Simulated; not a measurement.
Input of a run:

The input input.yaml:

```yaml
crystal:
  lattice:
    - [2.8214747274, 0.0, 0.0]
    - [-1.4107373637, 2.44346879, 0.0]
    - [0.0, 0.0, 4.527088]
  atoms:
    - { symbol: Pt, position: [0.3333333333, 0.6666666667, 0.5] }
    - { symbol: Mo, position: [0.6666666667, 0.3333333333, 0.0] }
hamiltonian:
  xc: pbe
  pseudopotentials: { kind: paw }
kpoints:
  mp_grid: { grid: [11, 11, 6] }
scf:
  occupations: { method: gaussian, width: 0.015 }
output:
  forces: true
  stress: true
  eigenvalues: true
```

Potentials or basis: built-in PAW.

Command:

```sh
$ dft run input.yaml --threads 2 --pin off --max-ram 5632MiB --backend cpu --events-out ev --progress --plain --runs-dir out
```

(1) What does it give for the band gap on the k mesh?

(2) Estimate the pressure.

## Answers

(1) none (metal or under the smearing width).

(2) -1.9 GPa.

Timing: the PBE single point behind this (2 atoms in its input) took 3 s on 2 threads of Intel Xeon at 2.5 GHz (Skylake/Cascade Lake), with a peak memory of 0.36 GiB. The host was shared, so the time is rough. The program was a development build.
